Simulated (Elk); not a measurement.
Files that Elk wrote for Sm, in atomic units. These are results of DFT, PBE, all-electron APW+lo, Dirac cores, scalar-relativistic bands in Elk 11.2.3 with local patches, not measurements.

```xyz
2
Lattice="3.6987 0.0000 0.0000 -1.8493 3.2031 0.0000 0.0000 0.0000 5.7992" Properties=species:S:1:pos:R:3 pbc="T T T"
Sm    0.0000    2.1354    1.4498
Sm    1.8493    1.0677    4.3494
```

The cell is the one relaxed in the Materials Project (mp-68), not relaxed further here; entries there can be hypothetical.

Settings: a Γ-centred 9×9×5 k mesh, Fermi–Dirac smearing of 0.0816 eV, R·Kmax = 8 on the mean sphere radius, lmax = 10, spin-polarised from start moments Sm1 up, Sm2 up, ending with a cell moment of 13.57 μB; no run of a second program bears this one out, and levels, gaps and moments can depend on Elk's basis and start.

Semilocal functionals without a Hubbard term describe localised f shells poorly; where the shell is localised, the real material differs.

EVALCORE.OUT

```
Species :    1 (Sm), atom :    1
 n =  1, l =  0, k =  1 :   -1713.393327    
 n =  2, l =  0, k =  1 :   -279.5332842    
 n =  2, l =  1, k =  1 :   -264.9174054    
 n =  2, l =  1, k =  2 :   -242.7623359    
 n =  3, l =  0, k =  1 :   -60.95636579    
 n =  3, l =  1, k =  1 :   -54.67147611    
 n =  3, l =  1, k =  2 :   -50.18529282    
 n =  3, l =  2, k =  2 :   -39.29467177    
 n =  3, l =  2, k =  3 :   -38.32049289    
 n =  4, l =  0, k =  1 :   -11.80663427    
 n =  4, l =  1, k =  1 :   -9.396636313    
 n =  4, l =  1, k =  2 :   -8.410368177    
 n =  4, l =  2, k =  2 :   -4.445939388    
 n =  4, l =  2, k =  3 :   -4.269456956    
Species :    1 (Sm), atom :    2
 n =  1, l =  0, k =  1 :   -1713.393327    
 n =  2, l =  0, k =  1 :   -279.5332842    
 n =  2, l =  1, k =  1 :   -264.9174054    
 n =  2, l =  1, k =  2 :   -242.7623359    
 n =  3, l =  0, k =  1 :   -60.95636579    
 n =  3, l =  1, k =  1 :   -54.67147611    
 n =  3, l =  1, k =  2 :   -50.18529282    
 n =  3, l =  2, k =  2 :   -39.29467177    
 n =  3, l =  2, k =  3 :   -38.32049289    
 n =  4, l =  0, k =  1 :   -11.80663427    
 n =  4, l =  1, k =  1 :   -9.396636313    
 n =  4, l =  1, k =  2 :   -8.410368177    
 n =  4, l =  2, k =  2 :   -4.445939388    
 n =  4, l =  2, k =  3 :   -4.269456956
```

LSJ.OUT

```
Expectation values are computed only over the muffin-tin
Species : 1 (Sm)
 atom : 1
  L :   0.8302547585E-18  0.5157628967E-18  0.4373942614E-15
  S :    0.000000000       0.000000000       3.027408730    
  J :   0.8302547585E-18  0.5157628967E-18   3.027408730    
 atom : 2
  L :   0.8302547585E-18  0.5157628967E-18  0.4373873793E-15
  S :    0.000000000       0.000000000       3.027408730    
  J :   0.8302547585E-18  0.5157628967E-18   3.027408730
```

LINENGY.OUT

```
Species : 1 (Sm), atom : 1
 APW functions :
  l = 0, energy derivative = 0 :   0.1500000000    
  l = 1, energy derivative = 0 :   0.1500000000    
  l = 2, energy derivative = 0 :   0.1500000000    
  l = 3, energy derivative = 0 :   0.1500000000    
  l = 4, energy derivative = 0 :   0.1500000000    
  l = 5, energy derivative = 0 :   0.1500000000    
  l = 6, energy derivative = 0 :   0.1500000000    
  l = 7, energy derivative = 0 :   0.1500000000    
  l = 8, energy derivative = 0 :   0.1500000000    
  l = 9, energy derivative = 0 :   0.1500000000    
  l = 10, energy derivative = 0 :   0.1500000000    
 local-orbital functions :
  l.o. = 1, l = 0, energy derivative = 0 :   0.1500000000    
  l.o. = 1, l = 0, energy derivative = 1 :   0.1500000000    
  l.o. = 2, l = 1, energy derivative = 0 :   0.1500000000    
  l.o. = 2, l = 1, energy derivative = 1 :   0.1500000000    
  l.o. = 3, l = 2, energy derivative = 0 :   0.1500000000    
  l.o. = 3, l = 2, energy derivative = 1 :   0.1500000000    
  l.o. = 4, l = 3, energy derivative = 0 :   0.1500000000    
  l.o. = 4, l = 3, energy derivative = 1 :   0.1500000000    
  l.o. = 5, l = 3, energy derivative = 0 :   0.1500000000    
  l.o. = 5, l = 3, energy derivative = 0 :   0.3114081768    
  l.o. = 6, l = 0, energy derivative = 0 :   0.1500000000    
  l.o. = 6, l = 0, energy derivative = 0 :   -1.167290719    
  l.o. = 7, l = 1, energy derivative = 0 :   0.1500000000    
  l.o. = 7, l = 1, energy derivative = 0 :  -0.4125701089    
  l.o. = 8, l = 3, energy derivative = 0 :   0.1500000000    
  l.o. = 8, l = 3, energy derivative = 1 :   0.1500000000    
  l.o. = 8, l = 3, energy derivative = 2 :   0.1500000000    
Species : 1 (Sm), atom : 2
 APW functions :
  l = 0, energy derivative = 0 :   0.1500000000    
  l = 1, energy derivative = 0 :   0.1500000000    
  l = 2, energy derivative = 0 :   0.1500000000    
  l = 3, energy derivative = 0 :   0.1500000000    
  l = 4, energy derivative = 0 :   0.1500000000    
  l = 5, energy derivative = 0 :   0.1500000000    
  l = 6, energy derivative = 0 :   0.1500000000    
  l = 7, energy derivative = 0 :   0.1500000000    
  l = 8, energy derivative = 0 :   0.1500000000    
  l = 9, energy derivative = 0 :   0.1500000000    
  l = 10, energy derivative = 0 :   0.1500000000    
 local-orbital functions :
  l.o. = 1, l = 0, energy derivative = 0 :   0.1500000000    
  l.o. = 1, l = 0, energy derivative = 1 :   0.1500000000    
  l.o. = 2, l = 1, energy derivative = 0 :   0.1500000000    
  l.o. = 2, l = 1, energy derivative = 1 :   0.1500000000    
  l.o. = 3, l = 2, energy derivative = 0 :   0.1500000000    
  l.o. = 3, l = 2, energy derivative = 1 :   0.1500000000    
  l.o. = 4, l = 3, energy derivative = 0 :   0.1500000000    
  l.o. = 4, l = 3, energy derivative = 1 :   0.1500000000    
  l.o. = 5, l = 3, energy derivative = 0 :   0.1500000000    
  l.o. = 5, l = 3, energy derivative = 0 :   0.3114081768    
  l.o. = 6, l = 0, energy derivative = 0 :   0.1500000000    
  l.o. = 6, l = 0, energy derivative = 0 :   -1.167290719    
  l.o. = 7, l = 1, energy derivative = 0 :   0.1500000000    
  l.o. = 7, l = 1, energy derivative = 0 :  -0.4125701089    
  l.o. = 8, l = 3, energy derivative = 0 :   0.1500000000    
  l.o. = 8, l = 3, energy derivative = 1 :   0.1500000000    
  l.o. = 8, l = 3, energy derivative = 2 :   0.1500000000
```

(1) The reference level, the Fermi level, lies at 0.24418 Ha. How far below it, in eV, is the 3d5/2 level of the first atom?

## Answers

(1) 1049.4 eV.

Run time: the Elk run behind this (2 atoms in its input) took 2.6 min (wall time) on one thread (processor not recorded).
